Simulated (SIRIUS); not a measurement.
Write the native input for SIRIUS 7.10.0 that does the following.

```yaml
Task: single point
Functional: PBEsol
Potentials_or_basis: PseudoDojo 0.4.1 PBEsol standard (scalar relativistic)
Cutoff: 1152 eV
Density_cutoff: 4606 eV
k_mesh: 7 × 7 × 7
Occupations: fermi-dirac, width 0.05 eV
Spin: no spin polarisation
Libxc_names: "[\"XC_GGA_X_PBE_SOL\", \"XC_GGA_C_PBE_SOL\"]"
Energy_tol: 1e-08 Ha
Density_tol: 1e-06
Mixer: anderson
Mixing_beta: 0.7
Max_scf: 100
Radial_cutoff_for_the_potentials'_integrals: 6.5 bohr
```

Crystal: Mg2Ge.

```
CELL_PARAMETERS angstrom
0.00000 3.18900 3.18900
3.18900 0.00000 3.18900
3.18900 3.18900 0.00000
ATOMIC_POSITIONS crystal
Ge 0.00000 0.00000 0.00000
Mg 0.75000 0.75000 0.75000
Mg 0.25000 0.25000 0.25000
```

The input as run:

sirius.json

```json
{
  "control": {
    "processing_unit": "cpu",
    "verbosity": 2,
    "num_bands_to_print": 26,
    "print_forces": true,
    "print_stress": true
  },
  "parameters": {
    "electronic_structure_method": "pseudopotential",
    "xc_functionals": ["XC_GGA_X_PBE_SOL", "XC_GGA_C_PBE_SOL"],
    "gk_cutoff": 9.2,
    "pw_cutoff": 18.4,
    "ngridk": [7, 7, 7],
    "shiftk": [0, 0, 0],
    "smearing": "fermi_dirac",
    "smearing_width": 0.0018374661,
    "num_bands": 26,
    "num_mag_dims": 0,
    "num_dft_iter": 100,
    "energy_tol": 1e-08,
    "density_tol": 1e-06
  },
  "iterative_solver": {
    "type": "davidson",
    "min_tolerance": 1e-09,
    "tolerance_scale": [0.1, 0.25]
  },
  "mixer": {
    "type": "anderson",
    "beta": 0.7,
    "max_history": 8
  },
  "settings": {
    "tol_ne": 1e-10,
    "pseudo_grid_cutoff": 6.5
  },
  "unit_cell": {
    "lattice_vectors": [
      [0.0, 6.026336611432, 6.026336611432],
      [6.026336611432, 0.0, 6.026336611432],
      [6.026336611432, 6.026336611432, 0.0]
    ],
    "atom_coordinate_units": "lattice",
    "atom_types": ["Ge", "Mg"],
    "atom_files": {
      "Ge": "Ge.json",
      "Mg": "Mg.json"
    },
    "atoms": {
      "Ge": [
        [0.0, 0.0, 0.0]
      ],
      "Mg": [
        [0.75, 0.75, 0.75],
        [0.25, 0.25, 0.25]
      ]
    }
  }
}
```

Potentials or basis: PseudoDojo 0.4.1 PBEsol standard (scalar relativistic).

Command:

```sh
$ upf_to_json Ge.upf
$ upf_to_json Mg.upf
$ OMP_NUM_THREADS=1 sirius.scf --input=sirius.json --output=out.json --task=0
```

Results of the run:

```yaml
Pressure: -0.3 GPa
Band_gap_on_the_k_mesh: 0.22 eV
```

Caveat: an odd mesh through Γ misses points on the zone boundary, where band edges often lie.

Run time: 84 s on 1 thread of Arm Neoverse V1 (shared host), peak memory 0.44 GiB.
